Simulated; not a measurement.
The system is MnBr2.

```
CELL_PARAMETERS angstrom
3.82000 0.00000 0.00000
-1.91000 3.30822 0.00000
0.00000 0.00000 6.19000
ATOMIC_POSITIONS crystal
Br 0.66667 0.33333 0.75000
Br 0.33333 0.66667 0.25000
Mn 0.00000 0.00000 0.00000
```

Program: an electronic-structure code. Alike in all runs: task band structure; potentials or basis all-electron LAPW, scalar-relativistic; spin collinear, ferromagnetic start; cell as given; k mesh 8 × 8 × 5; cutoff (eV) 216; smearing fermi-dirac 0.05 eV; basis error allowed 0.002 eV/atom.

Order these runs on this cell by their band gap on the k mesh, lowest first.
A. level LDA
B. level r2SCAN
C. level PBEsol

A (1.10 eV), C (1.36 eV), B (2.53 eV).

Run times: 3 timed runs behind this (inputs of 3 atoms) took 21 to 34 s of wall time each, on 4 threads of AMD EPYC 7R43 (Zen 3). The hosts were shared, and the program was a development build.
